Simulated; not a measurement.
**Fermi surface of CaCd (Pm-3m)**

```yaml
crystal:
  lattice:
    - [3.77206, 0.00000, 0.00000]
    - [0.00000, 3.77206, 0.00000]
    - [0.00000, 0.00000, 3.77206]
  atoms:
    - { symbol: Ca, position: [0.00000, 0.00000, 0.00000] }
    - { symbol: Cd, position: [0.50000, 0.50000, 0.50000] }
```

Unless marked otherwise, the numbers come from PBEsol, all-electron LAPW, with spin-orbit coupling. k mesh 10×10×10, fine mesh 12×12×12, Fermi-Dirac smearing of 0.100 eV, basis error target 1 meV/atom. The cell was relaxed by PAW under this functional. The structure is one entry of a database and needn't be the stable phase.

Levels and slopes are solved on a 12×12×12 mesh, and each state is taken as quadratic over its cell.

What is the density of states at the Fermi level, and which bare Sommerfeld coefficient follows?

N(E_F) = 0.645 states/eV/atom (both spins), so γ = (π²/3) k_B² N(E_F) = 1.52 mJ/(mol-atom K²) without electron-phonon or spin-fluctuation enhancement.

What Drude plasma energy and σ/τ do the band velocities give?

(ħω_p,α)² = (e²/ε₀VN_k) Σ_nkσ (∂E/∂k_α)² δ(E − E_F) gives ħω_p = (5.44, 5.44, 5.44) eV along x, y, z, and σ/τ = ε₀ω_p² = 6.05×10²⁰ Ω⁻¹m⁻¹s⁻¹ along x. Weighted by the density of states, the mean Fermi speed is 0.636×10⁶ m/s; the surface has an area of 12.5 Å⁻² for each spin direction.

Which bands cross the Fermi level, and what do they carry?

| band | filled part | N (states/eV/cell) | speed (10⁶ m/s) | 5th to 95th percentile | area (Å⁻²) | filling |
| --- | --- | --- | --- | --- | --- | --- |
| 1 | 0.81 | 0.223 | 0.85 | 0.41 to 1.28 | 5.75 | partly filled |
| 2 | 0.81 | 0.223 | 0.85 | 0.41 to 1.28 | 5.75 | partly filled |
| 3 | 0.19 | 0.422 | 0.523 | 0.33 to 0.72 | 6.72 | partly filled |
| 4 | 0.19 | 0.422 | 0.523 | 0.33 to 0.72 | 6.72 | partly filled |

Map the plane k₃ = 1/2 of the mesh: how many bands lie under the Fermi level at each point, counted from the least on the plane?

k₁ runs to the right and k₂ upwards, each from −½ to ½ with 0 in the middle (the axes needn't be at right angles):
```
222222222222
220000000002
220000000002
220000000002
220000000002
220000000002
220000000002
220000000002
220000000002
220000000002
222222222222
222222222222
```

What does PAW give for the same cell?

N(E_F) = 0.645 states/eV/atom and ħω_p,x = 5.44 eV.

Caveats: these sums move with the mesh, by several per cent and more for small sheets; the frozen-core PAW files of the compared runs were fitted under PBE, their cores solved anew for this functional.

Time and hardware: of two timed runs behind this (PBEsol band structure with spin-orbit coupling; inputs of 2 atoms), the shorter needed 51 s of wall time and the longer 2.4 min, on one thread of Arm Neoverse V2. Launch command: `dft run input.yaml --threads 1 --pin off --max-ram 3072MiB --backend cpu --events-out ev --progress --plain --runs-dir out`. The hosts were shared with other jobs. The program was a development build.
